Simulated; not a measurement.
A generator proposed this cell of InGaAs2.

```
In Ga As
1.0
     4.88359    0.00000    0.00000
    -2.44179    4.22931    0.00000
     0.00000    0.00000    4.50977
In Ga As
1 1 2
Direct
  0.00000 0.00000 0.58113
  0.00000 0.00000 0.09245
  0.33333 0.66667 0.27946
  0.66667 0.33333 0.27946
```

These are results of an electronic-structure code, DFT PBE, scalar-relativistic, plane waves, PAW, not measurements. Plane waves to 420 eV, a k mesh through Γ of 6×6×4 on the computed 4-atom cell and Gaussian smearing (0.10 eV); no spin polarisation.

Energies over the elements count from the elements' standard structures at the same level, with no fitted energy shifts.

Question: Estimate its pressure, forces and energy as it stands.

Answer: The pressure is 11.5 GPa (the mean over three directions, positive in compression), the largest force is 2.44 eV/Å, and the energy is +0.67 eV/atom against the elements. The shortest distance is 2.20 Å.

Question: How much does it gain on relaxing, and where does it end?

Answer: Relaxing gains about 0.38 eV/atom (the start's value is from the coarse mesh, so the gain is rough) in 18 ionic steps and ends at +0.28 eV/atom on the finer mesh. The symmetry stays P6mm (No. 183). The volume per atom grows by 19.7 %, from 23.3 to 27.9 Å³. The shortest distance goes from 2.20 Å (In–Ga) to 2.72 Å (As–As). The ratio c/a of the conventional cell changes by a factor of 1.33. Conventional cell: a = 4.715 Å, c = 5.794 Å. In has 2 Ga at 2.83–2.97 Å and 6 As at 3.23 Å; Ga has 2 In at 2.83–2.97 Å and 6 As at 2.99 Å; As has 3 As at 2.72 Å, 3 Ga at 2.99 Å and 3 In at 3.23 Å.

The last run used a 12×12×8 mesh (in the run's order of axes) for its 4-atom cell and Gaussian smearing of 0.10 eV. The reference form of As is held partly by dispersion forces, which this level lacks. The relaxation can't lower the symmetry of the start. Symmetry constrained the relaxation, so the result can be a saddle point. Another cell of InGaAs2 relaxed alike, in P-4m2 (a Materials Project cell), lies 0.56 eV/atom lower, so this cell isn't the stable form at this level.

Wall times with 4 atoms in the input, where recorded: PBE single point, 8.9 s; PBE cell relaxation (3 runs), 1.9 to 5 min each. They ran on one thread of Intel Xeon Platinum 8259CL (Skylake/Cascade Lake). Launch command: `dft run input.yaml --threads 1 --pin off --max-ram 2560MiB --backend cpu --events-out ev --progress --plain --runs-dir out`. This isn't a like-for-like benchmark. The hosts were shared with other jobs. The program was a development build.
